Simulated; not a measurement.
# Sr2PdO3: further runs on the relaxed cell, part 2 of 4

This session takes Sr2PdO3 and sets out to see how the gap depends on the functional and relax it again with other functionals.

DFT PBE, scalar-relativistic, plane waves, PAW. Earlier steps stand in the parts before. Steps at another level of theory say so in their titles or inputs.

## 4. Eigenvalues a small step from each edge (r2SCAN)

input.yaml

```yaml
crystal:
  lattice:
    - [-1.7890117463, 2.0147517242, 6.4314914407]
    - [1.7890117463, -2.0147517242, 6.4314914407]
    - [1.7890117463, 2.0147517242, -6.4314914407]
  atoms:
    - { symbol: Sr, position: [0.3529553939, 0.3529553939, 0.0] }
    - { symbol: Sr, position: [0.6470446061, 0.6470446061, 0.0] }
    - { symbol: Pd, position: [0.0, 0.0, 0.0] }
    - { symbol: O, position: [0.5, 0.0, 0.5] }
    - { symbol: O, position: [0.1605145493, 0.1605145493, 0.0] }
    - { symbol: O, position: [0.8394854507, 0.8394854507, 0.0] }
basis:
  ecutwfc: 500
kpoints:
  mp_grid: { grid: [14, 14, 14] }
hamiltonian:
  xc: r2scan
scf:
  occupations: { method: gaussian, width: 0.01 }
output:
  forces: false
  stress: false
  eigenvalues: true
  eigenstates:
    kpoints:
      - [0.0, 0.5, 0.5]
      - [-0.005694601, 0.505694601, 0.505694601]
      - [0.005694601, 0.494305399, 0.494305399]
      - [0.006413154, 0.493586846, 0.506413154]
      - [-0.006413154, 0.506413154, 0.493586846]
      - [0.020472073, 0.520472073, 0.479527927]
      - [-0.020472073, 0.479527927, 0.520472073]
      - [0.000508093, 0.499491907, 0.508561476]
      - [-0.000508093, 0.500508093, 0.491438524]
      - [0.010449251, 0.518502633, 0.489550749]
      - [-0.010449251, 0.481497367, 0.510449251]
      - [0.019010726, 0.509941157, 0.490058843]
      - [-0.019010726, 0.490058843, 0.509941157]
      - [0.012234413, 0.5114047, 0.495170859]
      - [-0.012234413, 0.4885953, 0.504829141]
      - [0.0, 0.0, 0.0]
      - [-0.005694601, 0.005694601, 0.005694601]
      - [0.005694601, -0.005694601, -0.005694601]
      - [0.006413154, -0.006413154, 0.006413154]
      - [-0.006413154, 0.006413154, -0.006413154]
      - [0.020472073, 0.020472073, -0.020472073]
      - [-0.020472073, -0.020472073, 0.020472073]
      - [0.000508093, -0.000508093, 0.008561476]
      - [-0.000508093, 0.000508093, -0.008561476]
      - [0.010449251, 0.018502633, -0.010449251]
      - [-0.010449251, -0.018502633, 0.010449251]
      - [0.019010726, 0.009941157, -0.009941157]
      - [-0.019010726, -0.009941157, 0.009941157]
      - [0.012234413, 0.0114047, -0.004829141]
      - [-0.012234413, -0.0114047, 0.004829141]
    e_range: [-2.044225, 2.044225]
checkpoint:
  read: start.run
  write: ck
  compress: false
  write_wavefunctions: false
  write_every: 100000
```

Run with:

```bash
$ dft run input.yaml --threads 1 --pin off --max-ram 2560MiB --backend cpu --events-out ev --progress --plain --runs-dir out
```

Output:

```text
Warning: checkpoint.read: basis.fft_grid_basis: the saved state records [[1, -1, 0], [0, 1, 0], [0, 1, 1]]; without it this run's FFT boxes would lie on [[1, 0, 1], [0, 1, 1], [0, 0, 1]]; this run lays them on the saved basis, on which the saved density and orbitals are stored
Warning: RAYON_NUM_THREADS=1 ignored (pool sized by the plan → 1); use --threads N
Engine: dft, x86_64-unknown-linux-gnu
Pseudopotentials: kind: paw
Pseudopotential: Sr, paw, valence charge 10, recommended cutoff 500 eV (meta_gga), Sr.paw
Pseudopotential: Pd, paw, valence charge 18, recommended cutoff 500 eV (meta_gga), Pd.paw
Pseudopotential: O, paw, valence charge 6, recommended cutoff 500 eV (meta_gga), O.paw
Functional definition: r2SCAN
  parameter k0 = 0.174
  parameter k1 = 0.065
  parameter a1 = 4.9479
  exchange = r2scan_x(k0 = k0, k1 = k1, a1 = a1)
  correlation = r2scan_c
Crystal: 6 atoms, lattice volume = 92.727 Å³
Basis set: ecut = 500 eV, 2367 PW (Γ), FFT grids on a1−a2, a2, a2+a3, exchange–correlation on 160×216×108 points (64 copies of the dense FFT grid, shifted against one another)
Bands: 34, of which v1, the nominal top of the filled ones, is band 28 counted from 1 (27 counted from 0)
Symmetry: 8 space group operations
Space group: Immm (ITA 71), of the structure as read, at distance tolerance 4.5e-5 Å
k-points: 428 of 2744
Non-local potential: Sr, projectors of the file, l = 0: 3, l = 1: 2, l = 2: 2
Non-local potential: Pd, projectors of the file, l = 0: 2, l = 1: 2, l = 2: 2, l = 3: 1
Non-local potential: O, projectors of the file, l = 0: 2, l = 1: 2, l = 2: 1
PAW form: soft (Blöchl's): semilocal exchange-correlation on the pseudo side does not see the compensation charge
PAW frozen core: Sr, regenerated for the run's functional (the file was generated under x = pbe(κ = 0.804, μ = 0.2195149727645171), c = pbe(β = 0.06672455060314922))
PAW frozen core: Pd, regenerated for the run's functional (the file was generated under x = pbe(κ = 0.804, μ = 0.2195149727645171), c = pbe(β = 0.06672455060314922))
PAW frozen core: O, regenerated for the run's functional (the file was generated under x = pbe(κ = 0.804, μ = 0.2195149727645171), c = pbe(β = 0.06672455060314922))
PAW one-centre angular grid: Sr, 302 points (default); XC on 160 Gauss nodes
PAW one-centre angular grid: Pd, 590 points (default); XC on 160 Gauss nodes
PAW one-centre angular grid: O, 302 points (default); XC on 160 Gauss nodes
Initial density: read from a saved state, or passed on in memory by an earlier SCF of this step, an earlier step, the calling program or the single point that the run made first
Stability of the state it starts from, as read at its close in the unpolarized treatment: not read negative (Ritz values of 1 − χ₀K, real part plus size of imaginary part, from 1.0 to 1.1, by its mixing steps under the symmetry group of the SCF that read it)
Initial wavefunctions: pseudopotential atomic-orbital guess
Functional: x = r2scan, c = r2scan; τ floored in thin density (d = 2e-4 eV/Å³)
iter 1 solved again at ethr=1.83e-6 eV; its pass at ethr=3.10e-3 eV (dr2=1.03e-3 eV) is discarded
SCF iter   1: F=—  HF=-15807.618012 eV  |F-HF|=—  |Δ(HF+E_count)|=         —  Δρ=8.50e-6  dr2=5.35e-8  dr2_τ=5.27e-9  ethr=1.83e-6  ⟨swp⟩=3.7  Hψ=116881  notcnv=0
eigensolver tolerance schedule: the retry pair's looser diagonalisation over-reported the residual by 19159.08 of it (diagonalisation noise at an unbounded share of the residual, at the tolerance the schedule requests for it); recorded, not acted on — ethr = c·dr2/N_el stays at c = 1.0e-1
preconditioner: auto → Resta (q_TF=auto, 2.508 Å⁻¹)  ε∞=4.5  [insulator: Δε(μ)=0.544 eV  Ē_g=13.742 eV  σ=0.010 eV  W_gap=1.00  n_scr=24 (ndim 8)  ℏωp=25.6 eV  f_vac=0.011  D(μ)=0.00/eV (n_scr^D=0)  ε∞_Penn≈4.5]
SCF iter   2: F=—  HF=-15807.618011 eV  |F-HF|=—  |Δ(HF+E_count)|=   9.30e-7  Δρ=6.06e-6  dr2=2.25e-8  dr2_τ=6.23e-9  ethr=9.56e-11  ⟨swp⟩=7.0  Hψ=62911  notcnv=0
SCF iter   3: F=-15807.618011 eV  HF=-15807.618011 eV  |F-HF|=2.94e-9  |Δ(HF+E_count)|=   1.14e-9  Δρ=2.95e-6  dr2=4.63e-9  dr2_τ=5.57e-10  ethr=4.02e-11  ⟨swp⟩=1.0  Hψ=36440  notcnv=0
SCF 1 converged in 3 iterations: F = -15807.618011 eV  dr2 = 4.63e-9
NSCF: frozen V_eff on 30 k-points
SCF converged after 3 iterations
Free energy (F): -15807.618011 eV
Harris-Foulkes:  -15807.618011 eV  (|F-HF|=2.94e-9)
Internal energy: -15807.618011 eV  (E = F + TS)
E sigma→0 (E₀):  -15807.618011 eV
Fermi energy:    10.213249 eV
--- Per-component energies (eV) ---
  E_band       = -434.539228
  E_kinetic    = 1534.400416
  E_local      = -5133.162345  (includes V_loc(G=0)·N_el)
  E_nonlocal   = 762.691739
  E_hartree    = 1895.928400
  E_xc         = -710.096370
  E_vxc        = -908.137763  (∫ρ·V_xc dr)
  E_paw        = -9681.383785  (= ΣΔE_a)
  E_vpaw       = -538.564323  (= ΣTr[D̂ρ^β])
  E_aug_tail   = 0.003074  (compensation charges beyond the density's cutoff)
  E_vtau       = 56.373942  (kinetic-family band-sum trace: ∫τ·v_τ [+ j·A + Jᵃ·Aᵃ] dr)
  E_ewald      = -4475.159158
  E_core_change = -0.839982  (= ΣΔE_core)
  E_smearing   = -0.000000  (= −TS)
  E_closure    = -0.000000  (closes the sum)
  Σ components = -15807.618011   (vs F -15807.618011, Δ=0.00e0)
--- Band table (eV; the first three rows and the last of 428) ---
  k-point 0: bands = ["-76.7949", "-41.9260", "-41.8607", "-41.2398", "-24.6426", "-24.5652", "-9.2839", "-8.1418", "-7.8225", "-6.0839", "-5.9361", "-5.8670", "-5.7894", "-5.7000", "-5.6554", "5.3299", "6.2535", "6.4395", "6.4797", "6.8882", "7.1404", "7.2240", "7.7050", "8.1750", "8.4309", "8.4519", "8.9549", "9.4085", "10.4853", "13.3445", "13.9889", "14.6273", "16.4467", "16.6479"]
  k-point 1: bands = ["-76.7949", "-41.9262", "-41.8607", "-41.2402", "-24.6376", "-24.5634", "-9.2592", "-8.1856", "-7.8783", "-6.0582", "-5.9381", "-5.8672", "-5.7623", "-5.6755", "-5.6422", "5.3158", "6.0083", "6.0453", "6.7968", "6.8555", "6.8697", "7.3215", "7.9119", "8.2021", "8.2737", "8.4177", "8.9355", "9.3684", "10.7372", "13.5166", "14.1749", "14.8195", "16.5909", "16.7017"]
  k-point 2: bands = ["-76.7949", "-41.9268", "-41.8605", "-41.2414", "-24.6237", "-24.5585", "-9.1920", "-8.2745", "-7.9923", "-6.0677", "-5.9793", "-5.8559", "-5.6830", "-5.6191", "-5.5933", "5.2367", "5.4876", "5.6538", "6.4874", "6.6727", "7.0966", "7.4528", "7.7928", "8.2470", "8.3466", "8.4400", "8.9503", "9.2813", "11.2955", "13.9395", "14.6733", "15.3101", "16.6262", "16.9386"]
  k-point 427: bands = ["-76.7949", "-41.9260", "-41.8607", "-41.2397", "-24.6248", "-24.5832", "-9.3290", "-7.9919", "-7.8736", "-6.1008", "-5.9180", "-5.9037", "-5.8946", "-5.7510", "-5.5238", "5.4531", "6.2861", "6.4150", "6.7981", "6.8750", "7.1434", "7.1507", "7.5050", "7.7056", "8.1458", "8.2546", "9.3191", "9.6403", "10.5096", "13.6077", "14.5963", "15.1588", "15.6362", "15.9242"]
```

It took 83 s on 1 thread of Intel Xeon 6975P-C (Granite Rapids), shared host; peak memory 1.4 GiB.

The search puts the valence top at k = (0.000, 0.500, 0.500) and the conduction bottom at (0.000, 0.000, 0.000), 0.54 eV apart.

Effective masses from the curvature, by central differences over 0.02 1/Å, in electron masses along Cartesian directions (n/a: flat, of the wrong sign, or not an extremum):

```
 carrier  band     x     y      z  [110]  [101]  [011]  [111]
    hole    28  6.97  0.61  29.00   1.12  11.23   1.14   1.58
electron    29  6.29  0.18   3.45   0.34   4.45   0.34   0.49
```

(Continued in part 3 of 4.)
